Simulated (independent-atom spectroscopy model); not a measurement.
## Ion backscattering of BiSe

Material: BiSe, density 7.676 g/cm³ (from a DFT-relaxed cell). Simulated ion backscattering from a thin film (Rutherford cross sections with L'Ecuyer screening, mean atomic weights, no energy loss or resonances); ideal resolution, and atoms about as light as the ion give no peak.

Conditions: 2 MeV ⁷Li ions, scattering angle 170°.

| energy (keV) | assignment | relative intensity | kinematic factor | cross section (b/sr) |
| --- | --- | --- | --- | --- |
| 1404 | Se | 16.9 | 0.7021 | 3.34 |
| 1750 | Bi | 100.0 | 0.8752 | 19.8 |
